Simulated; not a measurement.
## HgTe: stiffness from a series of strains

```
CELL_PARAMETERS angstrom
0.00000 2.92150 2.92150
2.92150 0.00000 2.92150
2.92150 2.92150 0.00000
ATOMIC_POSITIONS crystal
Hg 0.00000 0.00000 0.00000
Te 0.50000 0.50000 0.50000
```

Atom numbers follow the list: Hg1, Te2.

The cell comes from COD entry 1538296, which wasn't checked; take it as a given geometry.

Spin–orbit coupling is left out, though it moves levels of the heavy atoms by tenths of an eV or more.

The calculation used DFT, PBE, all-electron LAPW, scalar-relativistic.

Settings: a Γ-centred 10×10×10 k mesh, Fermi–Dirac smearing of 0.08 eV, basis error target 1 meV/atom, no spin polarisation.

The strain is applied along the Cartesian axes of the cell as listed (the other components stay zero). Fractional coordinates are held (clamped ions).

σ is the change of stress from the unstrained cell, whose pressure is 10.35 GPa (positive in compression); in σ tension is positive, so slopes are stress–strain coefficients at that pressure. In a metal the k mesh adds noise.

Only quantities that a quadratic follows smoothly over the whole series are listed; rougher ones are left out.

| εxx = εyy | σzz (GPa) | σxx (GPa) |
| --- | --- | --- |
| -0.0300 | -3.35 | -8.90 |
| -0.0200 | -2.12 | -5.57 |
| -0.0100 | -1.02 | -2.60 |
| 0.0000 | 0.00 | 0.00 |
| 0.0200 | 1.90 | 4.23 |
| 0.0300 | 2.81 | 5.92 |

Fit the series and read off the stiffness at zero strain.

Least-squares fits y = p0 + p1 x + p2 x² to the rows give σzz (GPa): p1 = 102, p2 = -320; σxx (GPa): p1 = 246, p2 = -1700. So 2 C12 = 102 GPa and C11 + C12 = 246 GPa.

One run, at εxx = εyy = 0.0100, is withheld. Predict its row.

The fits give 1.00, 2.30; the run gave 0.96, 2.27.

Cost: 7 timed runs behind this (inputs of 2 atoms) took 16 to 51 s of wall time each (median 41 s), on one thread of Arm Neoverse V2 or Intel Xeon Platinum 8488C (Sapphire Rapids), where recorded. Launch command of the longest: `dft run input.yaml --threads 1 --pin off --max-ram 3072MiB --backend cpu --events-out ev --progress --plain --runs-dir out`. Some hosts were shared, so the times are rough. The program was a development build.
